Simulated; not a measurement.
This was printed by a script on the program through its Python package, for an all-electron LAPW single point of YbAs, space group Fm-3m. What did the script look like? Level of theory: PBE, LAPW, the default cutoff (290 eV here), 8×8×8 k-points, Fermi-Dirac smearing of 0.05 eV.

```xyz
2
Lattice="0.0000 2.8490 2.8490 2.8490 0.0000 2.8490 2.8490 2.8490 0.0000" Properties=species:S:1:pos:R:3 pbc="T T T"
Yb    0.0000    0.0000    0.0000
As    2.8490    2.8490    2.8490
```

```console
$ python lapw.py
F = -444069.3297 eV for 2 atoms
E(sigma -> 0) = -444069.3142 eV, TS = 0.03098 eV
closed by deck_thresholds after 13 iterations
audit    band_cg_iterations x1
audit    basis_enlarged x2
audit    preconditioner_resolved x1
estimated basis error 0.112 meV/atom, target 0.500
  As muffin-tin radius 1.294 A, core shells 3
  Yb muffin-tin radius 1.555 A, core shells 7
```

The script that was run (others could print the same):

`lapw.py`
```python
from collections import Counter
import sys

import dft as az

structure = (
    az.Lattice.of([0.0, 2.849, 2.849], [2.849, 0.0, 2.849], [2.849, 2.849, 0.0])
    .atom("Yb", [0.0, 0.0, 0.0])
    .atom("As", [0.5, 0.5, 0.5])
)

calculation = (
    structure.calculation()
    .kpoints(mesh=(8, 8, 8), center="gamma")
    .occupations("Fermi-Dirac", width=50 * az.meV)
    .functional("pbe")
    .pseudopotentials("all_electron", lapw=True, basis_error=0.0005)
)
try:
    outcome = calculation.run()
except az.NonConvergedError as error:
    sys.exit(f"no convergence: {error}")
except az.RefusalError as error:
    sys.exit(f"input refused: {error}")
report = outcome.report

n_atoms = len(report["lattice"]["sites"])
print("F =", round(report["free_energy_ev"], 4), "eV for", n_atoms, "atoms")
print("E(sigma -> 0) =", round(report["energy_sigma0_ev"], 4), "eV, TS =", round(report["entropy_ts_ev"], 5), "eV")
print("closed by", report["closed_by"], "after", report["n_iterations"], "iterations")

told = Counter((n["data"]["severity"], n["data"]["kind"]) for n in outcome.notices if n["event"] == "notice")
for (severity, kind), count in sorted(told.items()):
    print(f"{severity:8s} {kind} x{count}")

errors = report["lapw_basis_errors"]
print(f"estimated basis error {1000 * errors['total_ev_per_atom']:.3f} meV/atom, target {1000 * errors['basis_error_target_ev_per_atom']:.3f}")
for sphere in errors["spheres"]:
    print(f"  {sphere['species']:2s} muffin-tin radius {sphere['muffin_tin_radius_ang']:.3f} A, core shells {sphere['core_shells']}")
```

All-electron totals depend on functional, relativistic treatment and basis; only differences at equal settings carry meaning. Semilocal functionals put the nearly full 4f shell of Yb too close to the Fermi level. For a metal this k-point mesh is coarse: on a finer one energies can move by several to tens of meV an atom and pressures by half a GPa or more, differences at one mesh by less. The structure is a deposited one; some such entries were measured under pressure or heat, so a shift against it needn't be the functional's error alone. It ran for 19 s on 1 thread of Arm Neoverse V2 (shared host), peak memory 0.44 GiB.

(Lines on the test bed's own set-up are left out of the output.)
